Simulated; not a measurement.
## Varying the input for Pd

The reference input for the program (plane-wave DFT with PAW):

```yaml
crystal:
  lattice:
    - [2.7836650458, 0.0, 0.0]
    - [-1.3918325229, 2.4107246453, 0.0]
    - [0.0, 0.0, 4.628893]
  atoms:
    - { symbol: Pd, position: [0.66666667, 0.33333333, 0.75], spin: 1.0 }
    - { symbol: Pd, position: [0.33333333, 0.66666667, 0.25], spin: 1.0 }
basis:
  ecutwfc: 420
kpoints:
  mp_grid: { grid: [6, 6, 4] }
hamiltonian:
  xc: pbe
scf:
  occupations: { method: gaussian, width: 0.1 }
  lower_state_search: "off"
output:
  forces: true
  stress: true
  eigenvalues: true
  populations: true
magnetization:
  spin_polarized: true
```

Command:

```bash
dft run input.yaml --threads 1 --pin off --max-ram 1331MiB --backend cpu --events-out ev --progress --plain --runs-dir out
```

The run converges in 14 SCF iterations on 21 irreducible k-points: pressure -1.63 GPa, no gap, cell moment 0.77 μB.

Settings here are deliberately varied, not converged. Each trial's input is given as a difference from the reference's; energies are extrapolated to zero smearing where there is one, and pressure is positive in compression.

Trial 1:

```diff
 crystal:
   atoms:
-    - { symbol: Pd, position: [0.66666667, 0.33333333, 0.75], spin: 1.0 }
-    - { symbol: Pd, position: [0.33333333, 0.66666667, 0.25], spin: 1.0 }
+    - { symbol: Pd, position: [0.6666666667, 0.3333333333, 0.75], spin: 0.43 }
+    - { symbol: Pd, position: [0.3333333333, 0.6666666667, 0.25], spin: 0.43 }
 scf:
-  occupations: { method: gaussian, width: 0.1 }
+  occupations: { method: gaussian, width: 0.11 }
+  n_extra_bands: 5
```

The run converges in 14 SCF iterations on 21 irreducible k-points: the reference's energy to 0.01 meV per atom, pressure -1.64 GPa, no gap, cell moment 0.74 μB.

Trial 2:

```diff
 crystal:
   atoms:
-    - { symbol: Pd, position: [0.66666667, 0.33333333, 0.75], spin: 1.0 }
-    - { symbol: Pd, position: [0.33333333, 0.66666667, 0.25], spin: 1.0 }
+    - { symbol: Pd, position: [0.6666666667, 0.3333333333, 0.75], spin: 5.0 }
+    - { symbol: Pd, position: [0.3333333333, 0.6666666667, 0.25], spin: 5.0 }
 kpoints:
-  mp_grid: { grid: [6, 6, 4] }
+  mp_grid: { kspacing: 1.4 }
 magnetization:
+  magnetic_field: 300
```

The run converges in 14 SCF iterations on 2 irreducible k-points: pressure 18.32 GPa, no gap, cell moment 0.50 μB (in the typed magnetic field). It warns that the starting moments were lost.

Trial 3:

```diff
 crystal:
   atoms:
-    - { symbol: Pd, position: [0.66666667, 0.33333333, 0.75], spin: 1.0 }
-    - { symbol: Pd, position: [0.33333333, 0.66666667, 0.25], spin: 1.0 }
+    - { symbol: Pd, position: [0.6666666667, 0.3333333333, 0.75], spin: 0.43 }
+    - { symbol: Pd, position: [0.3333333333, 0.6666666667, 0.25], spin: 0.43 }
 kpoints:
-  mp_grid: { grid: [6, 6, 4] }
+  mp_grid: { grid: [1, 1, 1] }
 hamiltonian:
+  dispersion: d3bj
 scf:
-  occupations: { method: gaussian, width: 0.1 }
+  occupations: { method: methfessel_paxton, width: 0.0059 }
+  max_iter: 61
```

The run converges in 9 SCF iterations on 1 irreducible k-point: pressure -6.05 GPa, gap on the sampled k-points 1.26 eV (the reference is a metal, so it comes from the sampling or the changed settings), cell moment 2.00 μB. It warns that the state wasn't tested for a lower one.

Trial 4:

```diff
 crystal:
   atoms:
-    - { symbol: Pd, position: [0.66666667, 0.33333333, 0.75], spin: 1.0 }
-    - { symbol: Pd, position: [0.33333333, 0.66666667, 0.25], spin: 1.0 }
+    - { symbol: Pd, position: [0.6666666667, 0.3333333333, 0.75], spin: 0.43 }
+    - { symbol: Pd, position: [0.3333333333, 0.6666666667, 0.25], spin: 0.43 }
 basis:
-  ecutwfc: 420
+  ecutwfc: "14 Ha"
```

The run converges in 14 SCF iterations on 21 irreducible k-points: energy 0.93 meV per atom above the reference, pressure -1.62 GPa, no gap, cell moment 0.77 μB. It warns that the cutoff lies under the recommended one, 420 eV for these potentials.

Trial 5:

```diff
 crystal:
   atoms:
-    - { symbol: Pd, position: [0.66666667, 0.33333333, 0.75], spin: 1.0 }
-    - { symbol: Pd, position: [0.33333333, 0.66666667, 0.25], spin: 1.0 }
+    - { symbol: Pd, position: [0.6666666667, 0.3333333333, 0.75], spin: 0.43 }
+    - { symbol: Pd, position: [0.3333333333, 0.6666666667, 0.25], spin: 0.43 }
 basis:
-  ecutwfc: 420
+  ecutwfc: -300
 scf:
+  max_iter: 80
+  convergence: { dr2_threshold: "1e-7 eV" }
```

The program refuses the input:

```text
Error: invalid value for `basis.ecutwfc`: must be finite and > 0; got -300 eV
```

Next try, with these keys changed back:

```diff
 basis:
-  ecutwfc: -300
+  ecutwfc: 420
```

The run converges in 14 SCF iterations on 21 irreducible k-points: the reference's energy to 0.01 meV per atom, pressure -1.63 GPa, no gap, cell moment 0.77 μB. It warns that the SCF threshold is loose for the stress.

Trial 6:

```diff
 crystal:
   atoms:
-    - { symbol: Pd, position: [0.66666667, 0.33333333, 0.75], spin: 1.0 }
-    - { symbol: Pd, position: [0.33333333, 0.66666667, 0.25], spin: 1.0 }
+    - { symbol: Pd, position: [0.6666666667, 0.3333333333, 0.75], spin: 0.43 }
+    - { symbol: Pd, position: [0.3333333333, 0.6666666667, 0.25], spin: 0.43 }
 basis:
-  ecutwfc: 420
+  ecutwfc: 390
 hamiltonian:
-  xc: pbe
+  xc: blyp
+  dispersion: d4
```

The run converges in 14 SCF iterations on 21 irreducible k-points: pressure -1.00 GPa, no gap, cell moment 0.69 μB. It warns that the cutoff lies under the recommended one, 420 eV for these potentials.

Wall times with 2 atoms in the input, where recorded: PBE+D3(BJ) single point, 2 s; BLYP+D4 single point, 6.3 s; PBE single point (5 runs), 2.1 to 7.3 s each. They ran on one thread (processor not recorded). Each time covers all that its run computed. The program was a development build.
